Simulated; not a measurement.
## GdZn (Pm-3m): couplings from the magnetic force theorem

The source of the geometry is a structure as deposited in COD, repeated to hold the magnetic orders; atoms and cell stay fixed.

Functional, mesh and filling: PBE, 6×8×6 k mesh, Fermi–Dirac smearing of 0.05 eV. PAW means the program on its default frozen-core files. Site moments are integrated in spheres about the atoms.

The run was typed so:

```yaml
crystal:
  lattice:
    - [0.0, 3.618, 3.618]
    - [3.618, 0.0, 0.0]
    - [0.0, 3.618, -3.618]
  atoms:
    - { symbol: Gd, position: [0.0, 0.0, 0.0], spin: 7.1 }
    - { symbol: Gd, position: [0.5, 0.0, 0.5], spin: -7.1 }
    - { symbol: Zn, position: [0.5, 0.5, 0.0] }
    - { symbol: Zn, position: [0.0, 0.5, 0.5] }
magnetization:
  spin_polarized: true
kpoints:
  mp_grid: { grid: [6, 8, 6] }
scf:
  occupations: { method: fermi_dirac, width: 0.05 }
  lower_state_search: "off"
hamiltonian:
  xc: pbe
  pseudopotentials: { kind: paw }
output:
  eigenvalues: false
  eigenstates:
    nscf_kmesh: { grid: [6, 8, 6] }
    top_band: c66
    exchange_couplings: { magnetic: [{ species: Gd }] }
  write_density: true
  write_potential: true
  elf: true
  volumetric_format: npy
```

Command: `dft run input.yaml --threads 2 --pin off --max-ram 6144MiB --backend cpu --events-out ev --progress --plain --runs-dir out`

Site moments (μB): Gd1 7.05, Gd2 -7.05, Zn3 0.00, Zn4 0.00. Cell moment 0.00 μB.

Couplings come from the force theorem (directions of the magnetic atoms constrained, all else relaxed) on a 6×8×6 mesh, with E = −Σ J e_i·e_j over ordered pairs of unit vectors, so positive J favours parallel moments.

```tsv
pair	count	J PAW (meV)
Gd1–Gd at 3.62 Å, set 1	2	+7.83
Gd1–Gd at 3.62 Å, set 2	4	+8.74
Gd1–Gd at 5.12 Å, set 1	4	+1.01
Gd1–Gd at 5.12 Å, set 2	8	+0.57
Gd1–Gd at 6.27 Å	8	-0.44
Gd1–Gd at 7.24 Å, set 1	4	+0.72
Gd1–Gd at 7.24 Å, set 2	2	+0.28
Gd1–Gd at 8.09 Å, set 1	8	+0.62
Gd1–Gd at 8.09 Å, set 2	8	+0.54
Gd1–Gd at 8.09 Å, set 3	8	+0.37
Gd1–Gd at 8.86 Å, set 1	8	+0.21
Gd1–Gd at 8.86 Å, set 2	16	+0.42
Gd1–Gd at 10.23 Å, set 1	4	+0.56
Gd1–Gd at 10.23 Å, set 2	8	+0.34
Gd1–Gd at 10.85 Å, set 1	8	-0.05
Gd1–Gd at 10.85 Å, set 2	2	+0.39
Gd1–Gd at 10.85 Å, set 3	16	-0.21
Gd1–Gd at 10.85 Å, set 4	4	+0.45
```

Pairs at one distance with different couplings are listed as sets.

The program reports that this state isn't the lowest of its own couplings.

The couplings come from one mesh, and their convergence in k wasn't tested.

Without U a semilocal functional puts the f levels too near the Fermi level, which can change moments and the order of magnetic states; site and cell moments are spin moments. The runs typed with the search for lower states off end where their start leads. Spin–orbit coupling is left out although heavy atoms are present. With open f shells a run can end in a state that isn't the lowest. The magnetic state is the one that this cell and start allow. It needn't be the compound's measured order, which may need a larger cell or be absent.

The run behind this (4 atoms in its input) took 6.2 min of wall time on 2 threads of Arm Neoverse V1, with a peak memory of 1.7 GiB. The host was shared with other jobs. The program was a development build.
